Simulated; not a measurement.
# BaO (Fm-3m): convergence with xc grid

Aim: find how far xc grid must go before the results for BaO settle, at PBEsol. This setting moves, with any that are tied to it; all else stays.

Everything below comes from runs of the program. Logs are shortened: lines on timing, memory, paths and dates and some standing lists are left out, and cuts for length are marked.

## (1) The structure

It takes space group Fm-3m (No. 225, cubic). The conventional cell has a = 5.500 Å, b = 5.500 Å, c = 5.500 Å, α = 90.00°, β = 90.00°, γ = 90.00°. Ba (site symmetry m-3m) has 6 O at 2.75 Å as nearest neighbours. O (site symmetry m-3m) has 6 Ba at 2.75 Å as nearest neighbours.

## (2) With xc grid 1

Contents of input.yaml:

```yaml
crystal:
  lattice:
    - [0.0, 2.75, 2.75]
    - [2.75, 0.0, 2.75]
    - [2.75, 2.75, 0.0]
  atoms:
    - { symbol: Ba, position: [0.0, 0.0, 0.0] }
    - { symbol: O, position: [0.5, 0.5, 0.5] }
hamiltonian:
  xc: pbesol
  pseudopotentials: { kind: paw_fr }
magnetization:
  noncollinear: true
  spin_orbit: true
kpoints:
  mp_grid: { grid: [7, 7, 7] }
scf:
  occupations: { method: fermi_dirac, width: 0.1 }
output:
  forces: true
  stress: true
  eigenvalues: true
basis:
  xc_grid: 1
```

Potentials or basis: built-in PAW.

Launch:

```sh
dft run input.yaml --threads 2 --pin off --max-ram 5632MiB --backend cpu --events-out ev --progress --plain --runs-dir out
```

It took 2 s on 2 threads of Arm Neoverse V2, shared host; peak memory 0.4 GiB.

Results:

```
Free energy            : -6430.7586 eV
Pressure               : -0.4 GPa
Band gap on the k mesh : 1.97 eV, indirect (least direct gap 2.11 eV)
```

## (3) With xc grid 2

input.yaml: that of step 2 with these lines changed.

```diff
@@ -23,2 +23,2 @@
 basis:
-  xc_grid: 1
+  xc_grid: 2
```

Potentials or basis: built-in PAW.

Launch:

```sh
dft run input.yaml --threads 2 --pin off --max-ram 5632MiB --backend cpu --events-out ev --progress --plain --runs-dir out
```

Run time: 2 s. Hardware: 2 threads of Arm Neoverse V2, shared host; peak memory 0.41 GiB.

Results:

```yaml
Free_energy: -6430.7586 eV
Pressure: -0.4 GPa
Band_gap_on_the_k_mesh: 1.97 eV, indirect (least direct gap 2.11 eV)
```

## (4) With xc grid 3

input.yaml: that of step 3 with these lines changed.

```diff
@@ -23,2 +23,2 @@
 basis:
-  xc_grid: 2
+  xc_grid: 3
```

Launch:

```sh
dft run input.yaml --threads 2 --pin off --max-ram 5632MiB --backend cpu --events-out ev --progress --plain --runs-dir out
```

Run time: 2.1 s. Hardware: 2 threads of Arm Neoverse V2, shared host; peak memory 0.42 GiB.

The run converged. Its results:

* Free energy: -6430.7586 eV
* Pressure: -0.4 GPa
* Band gap on the k mesh: 1.97 eV, indirect (least direct gap 2.11 eV)

## (5) With xc grid 4

input.yaml: that of step 4 with these lines changed.

```diff
@@ -23,2 +23,2 @@
 basis:
-  xc_grid: 3
+  xc_grid: 4
```

Launch:

```sh
dft run input.yaml --threads 2 --pin off --max-ram 5632MiB --backend cpu --events-out ev --progress --plain --runs-dir out
```

Run time: 2.4 s. Hardware: 2 threads of Arm Neoverse V2, shared host; peak memory 0.44 GiB.

Results (log left out):

| Item | Value |
| --- | --- |
| Free energy | -6430.7586 eV |
| Pressure | -0.4 GPa |
| Band gap on the k mesh | 1.97 eV, indirect (least direct gap 2.11 eV) |

## (6) With xc grid 5

input.yaml: that of step 5 with these lines changed.

```diff
@@ -23,2 +23,2 @@
 basis:
-  xc_grid: 4
+  xc_grid: 5
```

Potentials or basis: built-in PAW.

Launch:

```sh
dft run input.yaml --threads 2 --pin off --max-ram 5632MiB --backend cpu --events-out ev --progress --plain --runs-dir out
```

Standard output:

```text
Warning: RAYON_NUM_THREADS=2 ignored (pool sized by the plan → 2); use --threads N
Engine: dft, aarch64-unknown-linux-gnu
Pseudopotentials: kind: paw_fr
Pseudopotential: Ba, paw_fr, valence charge 10, recommended cutoff 420 eV (normal), Ba.paw#standard-fr
Pseudopotential: O, paw_fr, valence charge 6, recommended cutoff 420 eV (normal), O.paw#standard-fr
Functional definition: PBEsol
  exchange = pbesol_x
  correlation = pbesol_c
non-collinear run that drives no moment, with spin-orbit: no starting moment large enough to seed its density (crystal.atoms[].spin), no starting occupations that ask for one, no magnetisation constraint and no magnetic field, so the semilocal B_xc is pinned to zero
Crystal: 2 atoms, lattice volume = 41.594 Å³
Basis set: ecut = 420 eV, 869 PW (Γ), exchange–correlation on 135×135×135 points (125 copies of the dense FFT grid, shifted against one another)
Bands: 24, of which v1, the nominal top of the filled ones, is band 16 counted from 1 (15 counted from 0)
Symmetry: 48 space group operations + 48 with time reversal
Magnetic group: BNS 225.117 (UNI 1619), of the structure as read, at distance tolerance 3.5e-5 Å
k-points: 20 of 343
Projection manifold: j_resolved (fully-relativistic pseudo-atomic orbitals)
Non-local potential: Ba, projectors of the file, l = 0: 3, l = 1: 4, l = 2: 4, l = 3: 4
Non-local potential: O, projectors of the file, l = 0: 2, l = 1: 4, l = 2: 2
PAW form: soft (Blöchl's): semilocal exchange-correlation on the pseudo side does not see the compensation charge
PAW frozen core: Ba, regenerated for the run's functional, and the local potential with it (the file was generated under x = pbe(κ = 0.804, μ = 0.2195149727645171), c = pbe(β = 0.06672455060314922))
PAW frozen core: O, regenerated for the run's functional, and the local potential with it (the file was generated under x = pbe(κ = 0.804, μ = 0.2195149727645171), c = pbe(β = 0.06672455060314922))
PAW one-centre angular grid: Ba, 194 points (default); XC on 64 Gauss nodes
PAW one-centre angular grid: O, 110 points (default); XC on 64 Gauss nodes
Initial density: superposition of atomic densities (chi_scale 0.1, normalization cell, long waves kept (reshape's long-wave potential 0.00 eV rms))
Initial wavefunctions: pseudopotential atomic-orbital guess
Functional: x = pbesol(κ = 0.804, μ = 0.12345679012345678), c = pbesol(β = 0.046)
SCF iter   1: F=—  HF=-6431.471685 eV  |F-HF|=—  |Δ(HF+E_count)|=         —  Δρ=1.06e-1  dr2=4.16e0  dr2_m=0.00e0 (ungated)  ethr=3.10e-3  |M|=0.00e0 ∫|m|=0.00e0 μB  |m|>n=0.0e0 m-floor=0.0e0 τ_xc=0.0e0  β_m=0.30  ⟨swp⟩=9.6  Hψ=1658  notcnv=0  defer=6
preconditioner: auto → none  [insulator: Δε(μ)=0.698 eV  Ē_g=12.829 eV  σ=0.100 eV  W_gap=0.93  n_scr=14 (ndim 8)  ℏωp=21.5 eV  f_vac=0.000  D(μ)=0.04/eV (n_scr^D=0)  ε∞_Penn≈3.8]
SCF iter   2: F=—  HF=-6430.867500 eV  |F-HF|=—  |Δ(HF+E_count)|=   6.04e-1  Δρ=3.73e-2  dr2=8.05e-1  dr2_m=0.00e0 (ungated)  ethr=3.10e-3  |M|=0.00e0 ∫|m|=0.00e0 μB  |m|>n=0.0e0 m-floor=0.0e0 τ_xc=0.0e0  β_m=0.26  ⟨swp⟩=3.9  Hψ=640  notcnv=0  defer=44
SCF iter   3: F=—  HF=-6430.733080 eV  |F-HF|=—  |Δ(HF+E_count)|=   1.34e-1  Δρ=1.53e-2  dr2=1.15e-1  dr2_m=0.00e0 (ungated)  ethr=3.10e-3  |M|=0.00e0 ∫|m|=0.00e0 μB  |m|>n=0.0e0 m-floor=0.0e0 τ_xc=0.0e0  β_m=0.61  ⟨swp⟩=2.5  Hψ=342  notcnv=0  defer=44
SCF iter   4: F=—  HF=-6430.762911 eV  |F-HF|=—  |Δ(HF+E_count)|=   2.98e-2  Δρ=5.93e-3  dr2=2.02e-2  dr2_m=0.00e0 (ungated)  ethr=7.21e-4  |M|=0.00e0 ∫|m|=0.00e0 μB  |m|>n=0.0e0 m-floor=0.0e0 τ_xc=0.0e0  β_m=0.57  ⟨swp⟩=3.1  Hψ=415  notcnv=0  defer=44
SCF iter   5: F=—  HF=-6430.758759 eV  |F-HF|=—  |Δ(HF+E_count)|=   4.15e-3  Δρ=1.07e-3  dr2=6.88e-4  dr2_m=0.00e0 (ungated)  ethr=1.27e-4  |M|=0.00e0 ∫|m|=0.00e0 μB  |m|>n=0.0e0 m-floor=0.0e0 τ_xc=0.0e0  β_m=0.79  ⟨swp⟩=2.0  Hψ=279  notcnv=0  defer=44
SCF iter   6: F=—  HF=-6430.758657 eV  |F-HF|=—  |Δ(HF+E_count)|=   1.02e-4  Δρ=4.17e-4  dr2=1.29e-4  dr2_m=0.00e0 (ungated)  ethr=4.30e-6  |M|=0.00e0 ∫|m|=0.00e0 μB  |m|>n=0.0e0 m-floor=0.0e0 τ_xc=0.0e0  β_m=0.79  ⟨swp⟩=2.3  Hψ=296  notcnv=0  defer=44
SCF iter   7: F=—  HF=-6430.758629 eV  |F-HF|=—  |Δ(HF+E_count)|=   2.80e-5  Δρ=1.28e-4  dr2=1.21e-5  dr2_m=0.00e0 (ungated)  ethr=8.07e-7  |M|=0.00e0 ∫|m|=0.00e0 μB  |m|>n=0.0e0 m-floor=0.0e0 τ_xc=0.0e0  β_m=0.89  ⟨swp⟩=2.0  Hψ=258  notcnv=0  defer=44
SCF iter   8: F=—  HF=-6430.758626 eV  |F-HF|=—  |Δ(HF+E_count)|=   2.79e-6  Δρ=1.21e-5  dr2=1.13e-7  dr2_m=0.00e0 (ungated)  ethr=7.56e-8  |M|=0.00e0 ∫|m|=0.00e0 μB  |m|>n=0.0e0 m-floor=0.0e0 τ_xc=0.0e0  β_m=0.92  ⟨swp⟩=2.0  Hψ=300  notcnv=0  defer=44
SCF iter   9: F=-6430.758626 eV  HF=-6430.758626 eV  |F-HF|=3.45e-10  |Δ(HF+E_count)|=   2.73e-8  Δρ=8.64e-7  dr2=4.41e-10  dr2_m=0.00e0 (ungated)  ethr=6.25e-10  |M|=0.00e0 ∫|m|=0.00e0 μB  |m|>n=0.0e0 m-floor=0.0e0 τ_xc=0.0e0  ⟨swp⟩=10.9  Hψ=1389  notcnv=0
SCF 1 converged in 9 iterations: F = -6430.758626 eV  dr2 = 4.41e-10
SCF converged after 9 iterations
Magnetization: |M| = 0.0000 μB,  M = (+0.0000, +0.0000, +0.0000) μB
Absolute magnetization: 0.0000 μB (∫|m|)
  site 0: m = (+0.0000, +0.0000, +0.0000) μB, |m| = 0.0000 μB  (R = 1.13 Å)
  site 1: m = (+0.0000, +0.0000, +0.0000) μB, |m| = 0.0000 μB  (R = 1.13 Å)
Free energy (F): -6430.758626 eV
Harris-Foulkes:  -6430.758626 eV  (|F-HF|=3.45e-10)
Internal energy: -6430.758617 eV  (E = F + TS)
E sigma→0 (E₀):  -6430.758622 eV
Entropy (-TS):   -0.000009 eV (-0.004 meV/atom)
Fermi energy:    9.734079 eV
--- Per-component energies (eV) ---
  E_band       = -12.931221
  E_kinetic    = 344.583914
  E_local      = -552.379538  (includes V_loc(G=0)·N_el)
  E_nonlocal   = 106.640344
  E_hartree    = 195.950868
  E_xc         = -241.526597
  E_vxc        = -231.415343  (∫ρ·V_xc dr)
  E_paw        = -5296.782559  (= ΣΔE_a)
  E_vpaw       = -72.264304  (= ΣTr[D̂ρ^β])
  E_aug_tail   = 0.002395  (compensation charges beyond the density's cutoff)
  E_ewald      = -987.434990
  E_core_change = 0.187546  (= ΣΔE_core)
  E_smearing   = -0.000009  (= −TS)
  E_closure    = 0.000000  (closes the sum)
  Σ components = -6430.758626   (vs F -6430.758626, Δ=0.00e0)
--- Forces (eV/Å), atoms counted from 1 ---
  atom   1  Ba     0.00000000     0.00000000     0.00000000
  atom   2  O      0.00000000    -0.00000000    -0.00000000
  max |Σ_I F_I| component: 1.87e-29 eV/Å
--- Stress (GPa, compression-positive) ---
       -0.449160      -0.000000      -0.000000
       -0.000000      -0.449160       0.000000
        0.000000       0.000000      -0.449160
  P = ⅓ Tr σ = -0.4492 GPa (-4.492 kbar)
--- Band table (eV; the first three rows and the last of 20) ---
  k-point 0: bands = ["-17.0152", "-17.0152", "-6.2871", "-6.2871", "-2.9801", "-2.9801", "-0.8418", "-0.8418", "-0.8418", "-0.8418", "8.1064", "8.1064", "8.2216", "8.2216", "8.2216", "8.2216", "12.2174", "12.2174", "13.3630", "13.3630", "13.3630", "13.3630", "13.4550", "13.4550"]
  k-point 1: bands = ["-16.9631", "-16.9631", "-6.4428", "-6.4428", "-2.9867", "-2.9867", "-0.9049", "-0.9049", "-0.8672", "-0.8672", "7.7673", "7.7673", "7.9247", "7.9247", "7.9756", "7.9756", "12.9633", "12.9633", "13.2055", "13.2055", "13.7138", "13.7138", "13.7794", "13.7794"]
  k-point 2: bands = ["-16.8418", "-16.8418", "-6.7908", "-6.7908", "-3.0036", "-3.0036", "-1.0370", "-1.0370", "-0.9225", "-0.9225", "7.0900", "7.0900", "7.4641", "7.4641", "7.4931", "7.4931", "13.0657", "13.0657", "14.6464", "14.6464", "14.7145", "14.7145", "14.9027", "14.9027"]
  k-point 19: bands = ["-16.6491", "-16.6491", "-6.7494", "-6.7494", "-3.6404", "-3.6404", "-2.0245", "-2.0245", "-1.2662", "-1.2662", "7.2633", "7.2633", "8.1608", "8.1608", "8.5137", "8.5137", "12.7352", "12.7352", "13.8136", "13.8136", "15.8364", "15.8364", "17.5154", "17.5154"]
```

Wall time 2.8 s (2 threads of Arm Neoverse V2, shared host); peak memory 0.49 GiB.

Results:

```yaml
Free_energy: -6430.7586 eV
Pressure: -0.4 GPa
Band_gap_on_the_k_mesh: 1.97 eV, indirect (least direct gap 2.11 eV)
```

## (7) Result

```csv
xc grid,"energy less the tightest run, at zero smearing (meV/atom)",SCF cycles,CPU time (s),peak memory (GiB)
1,0.00,9,3.6,0.4
2,0.00,9,3.7,0.41
3,0.00,9,4,0.42
4,0.00,9,4.5,0.44
5,0.00,9,5.3,0.49
```

Against the tightest run, the energy stays within 1 meV/atom from 1 on. The tightest run that finished is the yardstick and may itself not be fully converged.

Caveats: odd divisions of the mesh miss points on the zone boundary, where band edges often lie, so the gap on the mesh can be too wide; the PAW data sets come from PBE, with cores solved anew for the run's functional, which leaves a small shift of forces and pressure.
